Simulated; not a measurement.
ZrO: what relativity and spin–orbit coupling change

```
Zr O
1.0
     0.00000    2.31000    2.31000
     2.31000    0.00000    2.31000
     2.31000    2.31000    0.00000
Zr O
1 1
Direct
  0.00000 0.00000 0.00000
  0.50000 0.50000 0.50000
```

Atoms are numbered in the order listed.

The cell comes from COD entry 9008779, which wasn't checked; take it as a given geometry.

One fixed cell is solved with PBE by LAPW (all electrons) under different relativistic treatments. Pressure is positive in compression.

Numerical set-up: a Γ-centred 10×10×10 k mesh, Fermi–Dirac smearing of 0.02 eV, basis error target 0.5 meV/atom, no spin polarisation.

```
                                             setting  P (GPa)
                                 scalar-relativistic    -3.01
                                    non-relativistic    -2.70
                            with spin–orbit coupling    -3.00
scalar-relativistic, inner shells corrected to Dirac    -3.00
```

Time and hardware: 4 timed runs behind this (inputs of 2 atoms) took 9.7 s to 1.8 min of wall time each, on one thread of Arm Neoverse V2 (where recorded). Some hosts were shared, so the times are rough. The program was a development build.
